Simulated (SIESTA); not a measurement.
## PtS under changes of volume

One of the cells (18.672 Å³/atom); the others are scaled copies at fixed shape and fractional positions:

```xyz
4
Lattice="3.4945 0.0000 0.0000 0.0000 3.4945 0.0000 0.0000 0.0000 6.1163" Properties=species:S:1:pos:R:3 pbc="T T T"
Pt    0.0000    1.7472    0.0000
Pt    1.7472    0.0000    3.0581
S     0.0000    0.0000    1.5291
S     0.0000    0.0000    4.5872
```

The cell comes from a database or a generator and needn't be the stable form of this composition.

- Program: SIESTA 5.4.2
- Functional: PBEsol
- Potentials or basis: PseudoDojo 0.4 standard (PBEsol files)
- Basis: DZP (energy shift 0.003 Ry; two zetas on semicore shells)
- Grid cutoff: 800 Ry
- Energy shift: 0.003 Ry
- k mesh: 8 × 8 × 5
- Occupations: fermi-dirac, width 0.05 eV
- Spin: no spin polarisation

```csv
volume (Å³/atom),energy over the lowest point (meV/atom),pressure (GPa),gap on the mesh (eV)
17.552,29.18,10.0,0.51
17.925,10.79,5.9,0.40
18.298,1.47,2.3,0.29
18.672,0.00,-0.9,0.19
19.045,5.46,-3.7,none
19.419,17.12,-6.2,none
19.792,?,?,?
```

Q: What does the run at 19.792 Å³/atom give?

A: Energy over the lowest point 34.28 meV/atom; pressure -8.4 GPa; gap on the mesh none.

Worked out: A Birch-Murnaghan fit of order 3 (a polynomial in V^(-2/3)) to the other rows has its minimum at 18.56 Å³/atom with B0 = V·E''(V) = 154 GPa and B' = 5.4 at fixed shape and positions, which overstates the stiffness. It gives 34.06 meV/atom at 19.792 Å³/atom, against the run's 34.28, and -dE/dV = -8.3 GPa, against -8.4.

Energies are extrapolated to zero smearing.

Caveats: short orbitals over semicore shells can move pressures by several GPa; the basis of atomic orbitals isn't converged, which shifts pressures, moduli and gaps; spin-orbit coupling is left out, which moves the levels of the heavy elements (some runs); an odd mesh through Γ misses points on the zone boundary, where band edges often lie (some runs).

A gap of «none» marks a metal or a gap under the smearing width.

Run times: 7 timed runs behind this (PBEsol single point; inputs of 4 atoms) took 55 to 65 s of wall time each (median 61 s), on one thread of Arm Neoverse V1. Launch command of the longest: `siesta PtS.fdf > PtS.out 2>&1`. The hosts were shared, so the times are rough.
